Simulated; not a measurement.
## Settings and field gradients in RbB2P2HO9

Cell: a computed structure from the Materials Project (it need not be an observed phase).

Space group P2_1/c (No. 14); a = 6.8636, b = 12.3075, c = 8.9474 Å, β = 97.61°.

```csv
site,Wyckoff,site symmetry,x,y,z
Rb,4e,1,0.7275,0.3795,0.1897
B5,4e,1,0.9319,0.6379,0.3604
B7,4e,1,0.6164,0.6356,0.4692
H,4e,1,0.7778,0.9801,0.4114
P17,4e,1,0.8726,0.7081,0.0575
P19,4e,1,0.7102,0.0382,0.1772
O25,4e,1,0.9906,0.2047,0.0045
O27,4e,1,0.9283,0.0459,0.1525
O28,4e,1,0.9378,0.7153,0.2305
O30,4e,1,0.8951,0.9049,0.4969
O33,4e,1,0.7426,0.5932,0.3701
O34,4e,1,0.6560,0.7496,0.0149
O35,4e,1,0.6888,0.0409,0.3483
O36,4e,1,0.6237,0.9284,0.1167
O38,4e,1,0.5957,0.1362,0.1001
```

One atom of each set is listed.

Reference run. Method: Kohn–Sham DFT, PBE, plane waves and PAW, scalar-relativistic, 420 eV cutoff, Γ-centred 3×2×3 k-points, Fermi–Dirac smearing 0.02 eV.

It gives V_zz (10²¹ V/m²) O27 12.43 (η 0.39), P17 -3.22 (η 0.70), Rb -2.08 (η 0.79), among others. Each of these runs changes the input as listed (caps on SCF iterations aside):

A. total_charge: not typed → 1; scf.occupations.method: fermi_dirac → cold; scf.occupations.width: 0.02 → 0.3; scf.eigensolver.kind: not typed → davidson; basis.precision: not typed → f64
B. total_charge: not typed → 1; basis.xc_grid: not typed → 1

**Question.** Which of these changes matter for the gradients?

**Answer.** 

```tsv
run	O27 V_zz (η)	P17 V_zz (η)	Rb V_zz (η)	largest change of a gradient tensor, all atoms	note
A	12.51 (0.45)	-3.32 (0.63)	-1.79 (0.82)	3.75	converged; cell charge +1 on a uniform background; no gap left; odd number of electrons without spin polarisation
B	12.39 (0.41)	-3.26 (0.66)	-1.83 (0.82)	3.00	converged; cell charge +1 on a uniform background; no gap left; odd number of electrons without spin polarisation
```

Run A moves them most, on O33 (V_zz from 10.67 to 9.05).

Run A changes total_charge, scf.occupations, basis.precision together, so the table can't tell their shares apart.

Run B changes total_charge, basis.xc_grid together, so the table can't tell their shares apart.

On the reference run: Without spin–orbit coupling (the program notes it for Rb) the gradients can shift by some per cent, and by up to a factor of two, as the program warns.

Time and hardware: 3 timed runs behind this (inputs of 60 atoms) needed 69 to 92 s of wall time each, on 4 threads of Arm Neoverse V2. Launch command: `dft run input.yaml --threads 4 --pin off --max-ram 8192MiB --backend cpu --events-out ev --progress --plain --runs-dir out`. The hosts were shared, so the times are rough. The program was a development build.
